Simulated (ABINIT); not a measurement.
Write the native input for ABINIT 10.8.3 (patched build) that does the following.

- Task: equation of state
- Functional: PBEsol
- Potentials or basis: JTH PAW PBE v2.0
- Cutoff: 517 eV
- k mesh: 10 × 10 × 10
- Occupations: fermi-dirac, width 0.05 eV
- Spin: no spin polarisation
- Fine-grid cutoff: 1034.03 eV

Crystal: WC.

```xyz
2
Lattice="0.0000 2.1927 2.1927 2.1927 0.0000 2.1927 2.1927 2.1927 0.0000" Properties=species:S:1:pos:R:3 pbc="T T T"
W     0.0000    0.0000    0.0000
C     2.1927    2.1927    2.1927
```

Measurements of this composition are mostly on another form, of space group No. 187.

These files were run (other wordings do the same):

run.abi

```
ndtset 7
getwfk -1
scalecart1 3*0.9795861087
scalecart2 3*0.9864848297
scalecart3 3*0.9932883884
scalecart4 3*1.0000000000
scalecart5 3*1.0066227096
scalecart6 3*1.0131594038
scalecart7 3*1.0196128224

pp_dirpath "./"
pseudos "W.GGA_PBE-JTH.xml, C.GGA_PBE-JTH.xml"

acell 3*1.0
rprim
     0.0000000000     4.1435722378     4.1435722378
     4.1435722378     0.0000000000     4.1435722378
     4.1435722378     4.1435722378     0.0000000000
ntypat 2
znucl 74 6
natom 2
typat 1 2
xred
     0.0000000000     0.0000000000     0.0000000000
     0.5000000000     0.5000000000     0.5000000000

ecut 19.0
pawecutdg 38.0
pawxcdev 0

kptopt 1
ngkpt 10 10 10
nshiftk 1
shiftk 0.0 0.0 0.0

ixc -116133

nband 13
occopt 3
tsmear 0.00183747

nstep 100
tolvrs 1.0e-9

iomode 3
prtwf 1
prtden 0
prteig 0
prtebands 0
enunit 1
```

Potentials or basis: JTH PAW PBE v2.0.

The run is started by

```console
$ abinit run.abi > log 2>&1
```

It gave:

The equilibrium volume is 10.29 Å³/atom. The bulk modulus is 386 GPa. The pressure derivative of the bulk modulus is 4.1.

Caveat: pressures at fixed basis lie under the slope of the energies; the PAW data sets were made with another functional, which shifts forces and pressure a little.

It took 91 s on 1 thread of Arm Neoverse V2, on a shared host, peak memory 0.14 GiB.
